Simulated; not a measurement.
This was printed by a script on the DFT code, driven from Python, for an optical spectrum of Hf, space group Im-3m. What did the script look like? Settings: r2SCAN, PAW, cutoff 120 eV, 9×9×9 k-points, Methfessel-Paxton smearing of 0.05 eV.

```cif
data_structure
_symmetry_space_group_name_H-M 'P 1'
_symmetry_Int_Tables_number 1
_cell_length_a 3.1264
_cell_length_b 3.1264
_cell_length_c 3.1264
_cell_angle_alpha 109.471
_cell_angle_beta 109.471
_cell_angle_gamma 109.471
_cell_volume 23.52
loop_
_atom_site_label
_atom_site_type_symbol
_atom_site_fract_x
_atom_site_fract_y
_atom_site_fract_z
_atom_site_occupancy
Hf1 Hf 0.00000 0.00000 0.00000 1
```

```console
$ python hf.py
DeckWarning: basis.ecutwfc = 120 eV is below the records' recommended 500 eV, and the density's cutoff is lower with it unless basis.ecutrho_ratio is high enough to keep the records' density cutoff: compare with a run at a higher cutoff
RunWarning: output.optics found no split into filled and empty bands, so it gives no eps_inf: at k=2 band 12 holds -0.020 electrons, where an insulator holds 2 in each band up to the highest filled [...]
filling: partly_filled - valid up to 17.84 eV, 21 bands
strongest absorption at 0.30 eV, eps2 = 80.52
f-sum electrons: [14.313 14.313 14.313]
```
(Warnings from the package without file and line, shortened.)

The script that was run (others could print the same):

`hf.py`
```python
"""Dielectric function of Hf against photon energy."""

import dft as az
import matplotlib.pyplot as plt
import numpy as np

lattice = az.Lattice.of(
    (-1.805, 1.805, 1.805),
    (1.805, -1.805, 1.805),
    (1.805, 1.805, -1.805),
)
sites = [
    ("Hf", (0.0, 0.0, 0.0)),
]
xtal = az.Crystal(lattice=lattice)
for symbol, position in sites:
    xtal = xtal.atom(symbol, position)

job = (
    xtal.calculation()
    .pseudopotentials("paw")
    .functional("r2scan")
    .occupations("Methfessel-Paxton", width=0.05)
    .basis(120)
    .kpoints(9, center="gamma")
    .scf(max_iterations=100)
    .optics(energy_step=0.05, nscf_kmesh=(11, 11, 11), broadening_width=0.1, spectra_wanted_up_to=8, drude_damping=0.05)
)
outcome = job.run()
spectra = outcome.optics()
energy, filling = np.asarray(spectra.photon_energy_ev), spectra.band_filling
gapped = filling.kind == "insulating"
eps1 = np.asarray(filling.eps1 if gapped else filling.eps1_interband)[:3].mean(axis=0)
eps2 = np.asarray(filling.eps2 if gapped else filling.eps2_interband)[:3].mean(axis=0)
print("filling:", filling.kind, "- valid up to", round(spectra.valid_up_to_ev, 2), "eV,", spectra.n_bands, "bands")
top = min(8, spectra.valid_up_to_ev)
# mean of xx, yy and zz; between bands only where the bands are partly filled
shown = energy <= top
plt.figure(figsize=(4.8, 3.2))
plt.plot(energy[shown], eps1[shown], label="eps1")
plt.plot(energy[shown], eps2[shown], label="eps2")
plt.xlabel("photon energy (eV)")
plt.legend()
plt.tight_layout()
plt.savefig("optics.png", dpi=100)
peak = int(np.argmax(np.where(shown & (energy > 0.3), eps2, 0)))
print(f"strongest absorption at {energy[peak]:.2f} eV, eps2 = {eps2[peak]:.2f}")
if gapped:
    print("eps_inf, bands beyond those summed included:", np.round(filling.eps_inf[:3], 3))
print("f-sum electrons:", np.round(filling.get("f_sum_n_eff"), 3))
```

Reading the output:
- The input holds a mistake (the plane-wave cutoff is far below what the potentials need), so what it prints is no property of Hf.
- The mesh is modest for a metal, so energies can be off by several to tens of meV an atom and pressures by half a GPa or more; differences at equal mesh fare better.
- Spin-orbit coupling, which matters for elements this heavy, is left out.
- This isn't the structure that Hf takes at ambient conditions.
- Independent-particle spectra on Kohn-Sham bands hold no excitons, and semilocal gaps are too small.
- It ran for 21 s on 1 thread of Arm Neoverse V1, on a shared host, peak memory 0.74 GiB.

(Lines on the test bed's own set-up are left out of the output.)
